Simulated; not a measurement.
**CsCl: the band gap up the ladder of functionals**

An exercise on one series of results from a longer session: the logs are not shown, and one member is left open.

The runs shown are made with an electronic-structure code. PAW datasets, plane waves. No spin polarisation and no zero-point or thermal motion.

## The cell

The cell was relaxed beforehand with r2SCAN.

Space group Pm-3m (No. 221), cubic; a = 4.137 Å in the conventional setting, 35.40 Å³ an atom. Near Cs stand 8 Cl at 3.58 Å; near Cl stand 8 Cs at 3.58 Å.

Structure file:

```
Cs Cl
1.0
     4.13683    0.00000    0.00000
     0.00000    4.13683    0.00000
     0.00000    0.00000    4.13683
Cs Cl
1 1
Direct
  0.00000 0.00000 0.00000
  0.50000 0.50000 0.50000
```

Set-up of the first run:

input.yaml reads:

```yaml
crystal:
  lattice:
    - [4.1368323595, 0.0, 0.0]
    - [0.0, 4.1368323595, 0.0]
    - [0.0, 0.0, 4.1368323595]
  atoms:
    - { symbol: Cs, position: [0.0, 0.0, 0.0] }
    - { symbol: Cl, position: [0.5, 0.5, 0.5] }
kpoints:
  mp_grid: { grid: [6, 6, 6] }
  band_path:
    path:
      - [[0.0, 0.0, 0.0], [8.400190208206e-52, 0.5, -7.759278021619e-36], [0.5, 0.5, -7.759278021619e-36], [0.0, 0.0, 0.0], [0.5, 0.5, 0.5], [8.400190208206e-52, 0.5, -7.759278021619e-36]]
      - [[0.5, 0.5, 0.5], [0.5, 0.5, -7.759278021619e-36]]
    npoints: 10
hamiltonian:
  xc: pbe
scf:
  occupations: { method: fermi_dirac, width: 0.02 }
  n_extra_bands: 4
output:
  forces: true
  stress: true
  eigenvalues: true
```

Run with:

```bash
dft run input.yaml --threads 2 --pin off --max-ram 29491MiB --backend cpu --events-out ev --progress --plain --runs-dir out
```

Steps of the session up to this table: PBE bands along the symmetry lines; r2SCAN at the same geometry; HSE06; Single point with PBE+SOC; PBE0 at the same geometry; LDA; G0W0 on PBE; Quasiparticle levels, G0W0@PBE; DDH-PBE0 at the same geometry; HSE06+SOC at the same geometry; Single point with r2SCAN0; r2SCANh.

One table of the session follows, with a row left open; its other results are not shown here.

| level | gap (eV) |
| --- | --- |
| PBE | 5.23 |
| r2SCAN | 5.91 |
| HSE06 | 6.54 |
| PBE+SOC | ? |
| PBE0 | 7.26 |
| LDA | 4.80 |
| G0W0@PBE (211 empty bands) | 7.55 |
| G0W0@PBE (524 empty bands) | 7.69 |
| DDH-PBE0 | 8.12 |
| HSE06+SOC | 6.47 |
| r2SCAN0 | 7.72 |
| r2SCANh | 6.64 |

Estimate the missing values for PBE+SOC.

As computed: gap (eV): 5.16. In the column «gap (eV)» it lies between LDA (4.80) and PBE (5.23).

Meshes: PBE 6×6×6, r2SCAN 6×6×6, HSE06 4×4×4, PBE+SOC 6×6×6, PBE0 4×4×4, LDA 6×6×6, DDH-PBE0 4×4×4, HSE06+SOC 4×4×4, r2SCAN0 4×4×4, r2SCANh 4×4×4

What this shows: The gap runs from 4.80 eV (LDA) to 8.12 eV (DDH-PBE0). Against G0W0@PBE, PBE is short by 2.46 eV, at 68 % of it, and r2SCAN 77 %. PBE0 lies 0.72 eV above HSE06, which differs from it by screening the long-range exchange. The G0W0 figures hold for the stated bands, cutoff and mesh and aren't extrapolated.

To keep in mind: Warnings in the runs' records: stress scf threshold loose, stress exchange threshold loose.

Time and hardware: 12 timed runs behind this (inputs of 2 atoms) took 0.87 s to 2.7 min of wall time each (median 80 s), on 2 threads of AMD EPYC 7R13 (Zen 3), plus one NVIDIA H100 GPU for 9 of the runs. Of these: LDA single point, 0.87 s on 2 threads; PBE band structure, 1.2 s on 2 threads; r2SCAN single point, 1.8 s on 2 threads; HSE06 single point, 1.8 min on one NVIDIA H100 GPU, with 2 threads; r2SCAN0 single point, 1.8 min on one NVIDIA H100 GPU, with 2 threads; r2SCANh single point, 2.6 min on one NVIDIA H100 GPU, with 2 threads. The times give a sense of scale, and aren't a controlled comparison. The hosts were shared, and the program was a development build.
